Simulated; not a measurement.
**Turning moments in LaCo2B2**

System: LaCo2B2, the coordinates of a database entry, unrelaxed (space group I4/mmm, primitive cell doubled); the cell holds 10 atoms. Forces or pressure are large there, so the entry is far from the computed equilibrium and may be faulty or of a sample under other conditions. Source: COD entry 1510997; the sample's temperature and pressure aren't taken into account, and it need not be the stable phase.

```
CELL_PARAMETERS angstrom
-1.80930 1.80930 5.11150
1.80930 -1.80930 5.11150
3.61860 3.61860 -10.22300
ATOMIC_POSITIONS crystal
La 0.00000 0.00000 0.00000
La 0.00000 0.00000 0.50000
Co 0.75000 0.25000 0.25000
Co 0.75000 0.25000 0.75000
Co 0.25000 0.75000 0.25000
Co 0.25000 0.75000 0.75000
B 0.37500 0.37500 0.00000
B 0.37500 0.37500 0.50000
B 0.62500 0.62500 0.00000
B 0.62500 0.62500 0.50000
```

Site labels below count the atoms in this order, from 1.

Theory: development build ahead of 0.2.0, DFT, PBE, PAW, plane waves, scalar-relativistic.

| Setting | Value |
| --- | --- |
| Plane-wave cutoff | 420 eV |
| k-point mesh | 3×3×2 (Γ-centred) |
| Occupations | Fermi–Dirac smearing, 0.1 eV |
| Valence electrons | 102 |

Site moments are integrals over atomic spheres and don't add up to the total.

The mesh is coarse, so energy differences (and at times their sign) aren't converged. The mesh has less symmetry than the lattice, which lowers the symmetry of the run.

Spins are non-collinear (locally collinear form of the functional); moments are vectors (x, y, z) in μB. Without spin–orbit coupling a common rotation of all moments costs nothing, so only their relative directions matter.

A converged state need not be the lowest one of the cell; “lowest” counts the 10 runs made.

Launched as:
```sh
dft run input.yaml --threads 4 --pin off --max-ram 9216MiB --backend cpu --events-out ev --progress --plain --runs-dir out
```

Machine: 4 threads of Intel(R) Xeon(R) 6975P-C (Granite Rapids), on a shared host.

A converged run took 13 to 45 s.

(1) Start Co3 (2.91, 0.50, -0.56), Co4 (1.57, 2.24, -1.23), Co5 (-2.05, 2.17, 0.32), Co6 (0.33, 2.14, -2.08); moments in random directions, preconditioner LDOS. What happens?

Answers

(1) It converges in 36 iterations: no moments; the program warns that the starting moments weren't kept; none of the 10 converged runs lies measurably lower.
